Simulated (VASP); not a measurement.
Set up this calculation in VASP 6.6.1, as the native input.

- Task: single point
- Functional: PBE
- Dispersion: D3(BJ)
- Potentials or basis: VASP PAW PBE potentials, release 64 (H, Br)
- Cutoff: 520 eV
- k mesh: 6 × 6 × 4
- Occupations: gaussian, width 0.05 eV
- Spin: no spin polarisation
- Dipole correction: no
- Further INCAR settings: ALGO = Fast; EDIFF = 1e-06; NBANDS = 16

The structure of HBr lies in POSCAR:

```
HBr
1.0
    3.0600000000     -2.7200000000      0.0000000000
    3.0600000000      2.7200000000      0.0000000000
    0.0000000000      0.0000000000      5.6140000000
H Br
2 2
Direct
    0.9241155786      0.0900351633      0.8287130870
    0.0741155786      0.9400351633      0.3287130870
    0.7500000000      0.2500000000      0.0000000000
    0.2500000000      0.7500000000      0.5000000000
```

The cell isn't the ideal one: all H atoms moved +0.075 Å, as atom 1 along Cartesian [1 1 1].

The input as run:

INCAR

```
  PREC = Accurate
  ENCUT = 520
  EDIFF = 1E-6
  ISMEAR = 0
  SIGMA = 0.05
  LREAL = False
  LASPH = True
  NELM = 100
  ALGO = Fast
  ISIF = 2
  LWAVE = False
  LCHARG = False
  GGA = PE
  IVDW = 12
  NBANDS = 16
```

KPOINTS

```
regular mesh
0
Gamma
  6 6 4
```

Potentials or basis: VASP PAW PBE potentials, release 64 (H, Br).

Run with:

```sh
$ cat potpaw_PBE.64/H/POTCAR potpaw_PBE.64/Br/POTCAR > POTCAR
$ mpirun -np 1 vasp_std > vasp.out
```

It gave:

```yaml
Pressure: 4.1 GPa
Largest_force: 3.771 eV/Å
Band_gap_on_the_k_mesh: 4.86 eV, direct
Dispersion_energy_per_atom: -0.106 eV
```

Caveat: forces of over 1 eV/Å show positions far from the minimum, so gaps and moduli don't describe the material at rest.

Run time: 34 s on 1 thread of Intel(R) Xeon(R) 6975P-C (Granite Rapids), on a shared host, peak memory 0.25 GiB.
